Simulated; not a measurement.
**Pb: the effect of functional**

Pb:

```
Pb
1.0
     3.48000    0.00000    0.00000
    -1.74000    3.01377    0.00000
     0.00000    0.00000    5.59000
Pb
2
Direct
  0.66667 0.33333 0.75000
  0.33333 0.66667 0.25000
```

This isn't the form of Pb at room conditions, which is fcc.

Alike in all runs:

- Program: an electronic-structure code
- Task: band structure
- Potentials or basis: all-electron LAPW, scalar-relativistic
- Cutoff: 161 eV (chosen from the basis error)
- Basis error allowed: 0.001 eV/atom
- k mesh: 9 × 9 × 5
- Occupations: fermi-dirac, width 0.05 eV
- Spin: no spin polarisation

| functional | pressure (GPa) |
| --- | --- |
| PBEsol | 1.1 |
| LDA | ? |
| r2SCAN | 2.9 |

**Question.** What does the run with functional LDA give?

**Answer.** Pressure -0.6 GPa.

Runs at the PBE level aren't shown here.

Time and hardware: 3 timed runs behind this (inputs of 2 atoms) took 17 to 21 s of wall time each, on one thread of Arm Neoverse V1. The hosts were shared, and the program was a development build.
